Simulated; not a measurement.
Bulk crystal (NbPS) after relaxation:

```cif
data_structure
_symmetry_space_group_name_H-M 'Immm'
_symmetry_Int_Tables_number 71
_cell_length_a 3.4613
_cell_length_b 4.7290
_cell_length_c 11.9953
_cell_angle_alpha 90.000
_cell_angle_beta 90.000
_cell_angle_gamma 90.000
_cell_volume 196.35
loop_
_atom_site_label
_atom_site_type_symbol
_atom_site_symmetry_multiplicity
_atom_site_Wyckoff_symbol
_atom_site_fract_x
_atom_site_fract_y
_atom_site_fract_z
_atom_site_occupancy
Nb1 Nb 4 j 0.50000 0.00000 0.62376 1
P1 P 4 h 0.50000 0.76209 0.00000 1
S1 S 4 i 0.50000 0.50000 0.71296 1
```

Miller indices refer to the conventional cell of Immm (No. 71), a = 3.461 Å, b = 4.729 Å, c = 11.995 Å, α = 90.00°, β = 90.00°, γ = 90.00°.

These are results of DFT PBE, scalar-relativistic, plane waves, PAW, not measurements. Cutoff 420 eV, Gaussian smearing of 0.10 eV, no spin polarisation. A dipole correction acts along the normal.

A relaxed slab with low-index faces, about a nanometre thick, has these properties:

```json
{
 "Surface energy (mean of both faces)": "2.06 J/m²",
 "Work function": "6.00 eV (top), 2.94 eV (bottom)",
 "Dipole of the slab along +c, per cell": "-0.28 e·Å"
}
```

Task: Which low-index plane was cut, and which atoms end it?

Result: The (001) plane, with S in the top plane and Nb in the bottom one as cut, before relaxation. The planes from bottom to top: Nb, P2, Nb, S, S, Nb, P2, Nb, S, S.

In some of the runs charge leaks into the vacuum, so their work functions can be off.

Wall-clock times, where recorded: PBE single point (2 runs, 6 to 12 atoms), 16 to 70 s each; PBE cell relaxation (6 atoms), 3 min; PBE relaxation (12 atoms), 7.1 min. They ran on one thread of Intel Xeon 6975P-C (Granite Rapids), where recorded. This isn't a like-for-like benchmark. Some hosts were shared, and the program was a development build.
